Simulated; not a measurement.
# Ni3N: one candidate structure, part 2 of 2

Aim: relax Ni3N from this start, structure listed in a database for this formula (P6_322, No. 182), and see where it ends.

DFT PBE, scalar-relativistic, plane waves, PAW.

## (4) Full relaxation

Input file input.yaml:

```yaml
crystal:
  lattice:
    - [4.6235677776, 0.0, 0.0]
    - [-2.3117838888, 4.0041271515, 0.0]
    - [0.0, 0.0, 4.2797098067]
  atoms:
    - { symbol: Ni, position: [0.0, 0.6701055391, 0.5] }
    - { symbol: Ni, position: [0.0, 0.3298944609, 0.0] }
    - { symbol: Ni, position: [0.6701055391, 0.6701055391, 0.0] }
    - { symbol: Ni, position: [0.6701055391, 0.0, 0.5] }
    - { symbol: Ni, position: [0.3298944609, 0.3298944609, 0.5] }
    - { symbol: Ni, position: [0.3298944609, 0.0, 0.0] }
    - { symbol: "N", position: [0.6666666667, 0.3333333333, 0.75] }
    - { symbol: "N", position: [0.3333333333, 0.6666666667, 0.25] }
basis:
  ecutwfc: 420
kpoints:
  mp_grid: { grid: [12, 12, 10] }
hamiltonian:
  xc: pbe
scf:
  occupations: { method: gaussian, width: 0.1 }
output:
  forces: true
  stress: true
  eigenvalues: true
relax:
  adjacent_minimum: "off"
  f_tol: 0.01
  max_steps: 80
  cell: { stress_tol: 0.05 }
```

Launch:

```console
dft run input.yaml --threads 1 --pin off --max-ram 2560MiB --backend cpu --events-out ev --progress --plain --runs-dir out
```

Log, cut to the lines that bear on the results:

```text
Warning: RAYON_NUM_THREADS=1 ignored (pool sized by the plan → 1); use --threads N
[...]
Pseudopotentials: kind: paw
Pseudopotential: Ni, paw, valence charge 18, recommended cutoff 420 eV (normal), Ni.paw
Pseudopotential: N, paw, valence charge 5, recommended cutoff 420 eV (normal), N.paw
Functional definition: PBE
[...]
Crystal: 8 atoms, lattice volume = 79.232 Å³
Basis set: ecut = 420 eV, 1557 PW (Γ), exchange–correlation on 64×64×60 points (8 copies of the dense FFT grid, shifted against one another)
Bands: 71, of which v1, the nominal top of the filled ones, is band 59 counted from 1 (58 counted from 0)
Symmetry: 12 space group operations
Space group: P6322 (ITA 182), of the structure as read, at distance tolerance 4.3e-5 Å
k-points: 114 of 1440 (time reversal used)
[...]
  F+E_penalty+E_count = -35805.97613666 eV   max|allowed force component| = 5.602e-3 eV/Å   (the final SCF, on the basis selected at the relaxed cell)
  cell:  # Å, volume = 79.3484 Å³
    - [4.6163846293786435, -2.7643305953577855e-34, 0.0]
    - [-2.3081923146893217, 3.997906362681916, 6.733070212608011e-35]
    - [-3.1984317433552424e-35, 7.196471422549295e-35, 4.299356821561018]
  atoms:
    - { symbol: Ni, position: [5.551115123125783e-17, 0.6696899244002464, 0.5] }
    - { symbol: Ni, position: [2.7755575615628914e-17, 0.3303100755997535, 7.969000463177431e-35] }
    - { symbol: Ni, position: [0.6696899244002463, 0.6696899244002464, 4.022001410238962e-34] }
    - { symbol: Ni, position: [0.6696899244002463, -3.3846395589502207e-21, 0.5] }
    - { symbol: Ni, position: [0.33031007559975345, 0.3303100755997535, 0.5] }
    - { symbol: Ni, position: [0.33031007559975345, -3.3846395589502207e-21, -4.903279108519761e-34] }
    - { symbol: N, position: [0.6666666666666666, 0.3333333333333333, 0.7499999999999999] }
    - { symbol: N, position: [0.3333333333333333, 0.6666666666666667, 0.25] }
```

It took 2.2 min on 1 thread of Intel Xeon 6975P-C (Granite Rapids), shared host; peak memory 0.74 GiB.

Relaxation path:

```csv
step,energy from step 1 (eV/cell),largest force component (eV/Å),pressure (GPa),volume (Å³)
1,0.0000,0.0190,0.20,79.23
2,-0.0004,0.0155,0.08,79.28
3,-0.0007,0.0056,-0.03,79.35
4,-0.0010,0.0056,-0.03,79.35
```

Step 1 is the start. Step 4 repeats the geometry before it on a plane-wave basis chosen anew for that cell, so its energy need not be comparable with the rows above.

|  | before | after | change |
| --- | --- | --- | --- |
| a (Å) | 4.624 | 4.616 | -0.2 % |
| b (Å) | 4.624 | 4.616 | -0.2 % |
| c (Å) | 4.280 | 4.299 | +0.5 % |
| volume (Å³/atom) | 9.90 | 9.92 | +0.1 % |
| shortest distance (Å) | 1.883 | 1.883 | 0.0 % |
| space group (0.01 Å) | P6_322 | P6_322 | same |

Forces and stress were held to the start's 12 operations: a distortion of lower symmetry was not tested.

## (5) Changing settings: hubbard.sites [{species: Ni, l: d, u_eff: 8.0}], hubbard.double_counting fll, occupations.method methfessel_paxton, occupations.width 0.2

Input file input.yaml:

```yaml
crystal:
  lattice:
    - [4.6163846294, 0.0, 0.0]
    - [-2.3081923147, 3.9979063627, 0.0]
    - [0.0, 0.0, 4.2993568216]
  atoms:
    - { symbol: Ni, position: [0.0, 0.6696899244, 0.5] }
    - { symbol: Ni, position: [0.0, 0.3303100756, 0.0] }
    - { symbol: Ni, position: [0.6696899244, 0.6696899244, 0.0] }
    - { symbol: Ni, position: [0.6696899244, 0.0, 0.5] }
    - { symbol: Ni, position: [0.3303100756, 0.3303100756, 0.5] }
    - { symbol: Ni, position: [0.3303100756, 0.0, 0.0] }
    - { symbol: "N", position: [0.6666666667, 0.3333333333, 0.75] }
    - { symbol: "N", position: [0.3333333333, 0.6666666667, 0.25] }
basis:
  ecutwfc: 420
kpoints:
  mp_grid: { grid: [12, 12, 10] }
hamiltonian:
  xc: pbe
  hubbard: { sites: [{ species: Ni, l: d, u_eff: 8.0 }], double_counting: fll }
scf:
  occupations: { method: methfessel_paxton, width: 0.2 }
output:
  forces: true
  eigenvalues: true
  stress: true
```

Launch:

```console
dft run input.yaml --threads 1 --pin off --max-ram 2560MiB --backend cpu --events-out ev --progress --plain --runs-dir out
```

Log, cut to the lines that bear on the results:

```text
Warning: RAYON_NUM_THREADS=1 ignored (pool sized by the plan → 1); use --threads N
Ni: projections on atomic orbitals take those of the free atom [Ne] 3s2 3p6 3d8 4s2, of charge +0.00 (hamiltonian.pseudopotentials.projection_atoms); the dataset's partial waves leave at most 1.6e-6 of an orbital's norm unspanned inside its sphere
N: projections on atomic orbitals take those of the free atom [He] 2s2 2p3, of charge +0.00 (hamiltonian.pseudopotentials.projection_atoms); the dataset's partial waves leave at most 9.3e-9 of an orbital's norm unspanned inside its sphere
[...]
Pseudopotentials: kind: paw
Pseudopotential: Ni, paw, valence charge 18, recommended cutoff 420 eV (normal), Ni.paw
Pseudopotential: N, paw, valence charge 5, recommended cutoff 420 eV (normal), N.paw
Functional definition: PBE
[...]
Crystal: 8 atoms, lattice volume = 79.348 Å³
[...]
Free energy (F): -35783.385825 eV
[...]
E sigma→0 (E₀):  -35783.387368 eV
Entropy (-TS):   0.006175 eV (0.772 meV/atom)
Fermi energy:    15.552765 eV
[...]
--- Forces (eV/Å), atoms counted from 1 ---
  atom   1  Ni     0.12356618    -0.21402290     0.00000000
  atom   2  Ni    -0.12356618     0.21402290     0.00000000
  atom   3  Ni    -0.12356618    -0.21402290     0.00000000
  atom   4  Ni    -0.24713236     0.00000000     0.00000000
  atom   5  Ni     0.12356618     0.21402290     0.00000000
  atom   6  Ni     0.24713236     0.00000000     0.00000000
  atom   7  N      0.00000000     0.00000000    -0.00000000
  atom   8  N      0.00000000     0.00000000     0.00000000
[...]
--- Stress (GPa, compression-positive) ---
        1.014971      -0.000000      -0.000000
       -0.000000       1.014971       0.000000
       -0.000000      -0.000000       0.853116
  P = ⅓ Tr σ = 0.9610 GPa (9.610 kbar)
--- Band table (eV; the first three rows and the last of 114) ---
[...]
Occupation matrices written to <dir>
```

It took 45 s on 1 thread of Intel Xeon 6975P-C (Granite Rapids), shared host; peak memory 0.93 GiB.

| run | ending | energy change | pressure (GPa) | gap (eV) | force (eV/Å) | cycles | time |
| --- | --- | --- | --- | --- | --- | --- | --- |
| step 4 | converged | 0 | 0.0 | 0.00 | 0.01 | - | 2.2 min |
| variant | converged | +2.82 eV/atom (σ→0) (U changed: no physical gain or loss) | 1.0 | 0.00 | 0.25 | 11 | 45 s |

Changing the Hubbard U and smearing moves the energy by +2.82 eV/atom (σ→0 values), and the pressure goes from 0.0 to 1.0 GPa and the largest force goes from 0.01 to 0.25 eV/Å. The U term adds an energy of its own, so the shift says nothing about which run is better.

## (6) Results

What follows sums up all 2 parts. Changes of volume or cell count from the first structure of part 1.

Formation energies count from the elements, computed with the same settings in runs not shown here.

```
                          quantity                                                                       value
                              cell  a = 4.616 Å, b = 4.616 Å, c = 4.299 Å, α = 90.00°, β = 90.00°, γ = 120.00°
                       space group                                                            P6_322 (No. 182)
                            volume                                                                9.92 Å³/atom
                   gap on the mesh                                                                none (metal)
formation energy from the elements                                                              +0.048 eV/atom
```

**Reading.** The space group stayed P6_322, and from the first guess the volume went from 9.60 to 9.92 Å³/atom. The formation energy of +0.05 eV/atom is positive, so the elements lie lower than this structure; another structure of the compound can lie lower. A spin-polarised run here lost its starting moments, which speaks against magnetism, though one start doesn't rule it out.
